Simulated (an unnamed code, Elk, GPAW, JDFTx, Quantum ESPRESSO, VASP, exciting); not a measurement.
ZnSe: programs and potentials compared

```
CELL_PARAMETERS angstrom
0.00000 2.83380 2.83380
2.83380 0.00000 2.83380
2.83380 2.83380 0.00000
ATOMIC_POSITIONS crystal
Se 0.75000 0.75000 0.75000
Zn 0.00000 0.00000 0.00000
```

Alike in all runs: task equation of state; functional PBE; k mesh 8 × 8 × 8; occupations fermi-dirac, width 0.05 eV; no spin polarisation; no spin-orbit coupling.

| program and potentials | plane-wave cutoff (eV) | notes | equilibrium volume (Å³/atom) | bulk modulus (GPa) |
| --- | --- | --- | --- | --- |
| GPAW, GPAW PAW data sets (gpaw-data 1.2.1) | 600 | - | 23.55 | 57.3 |
| unnamed code, all-electron LAPW, scalar-relativistic | - | - | 23.56 | 56.6 |
| exciting, all-electron LAPW+lo, shipped species files, valence relativity iora* | - | - | 23.59 | 55.8 |
| unnamed code, unnamed-code PAW (earlier soft set) | 420 | - | ? | ? |
| Elk, all-electron APW+lo, large basis | - | - | 23.56 | 56.6 |
| Quantum ESPRESSO, SSSP 1.3 efficiency PBE | 748 | - | 23.59 | 56.7 |
| VASP, PBE PAW files Se, Zn, 520 eV | 520 | - | 23.64 | 56.9 |
| JDFTx, PseudoDojo-SR-PBE-0.5-standard with smoothed tails | 1170 | - | 23.55 | 56.7 |

Q: Estimate from the other rows what the run with the unnamed code, unnamed-code PAW (earlier soft set) gave.

A: Equilibrium volume 23.55 Å³/atom; bulk modulus 56.8 GPa. The other rows, which needn't bracket it: equilibrium volume 23.55 to 23.64; bulk modulus 55.8 to 57.3.

Run times: PBE equation of state in the unnamed code (2 runs), 15 s to 1.9 min each on one thread. Each time covers all that its run computed. The hosts were shared, so the times are rough. The unnamed code was a development build. The version of Quantum ESPRESSO was 7.5.
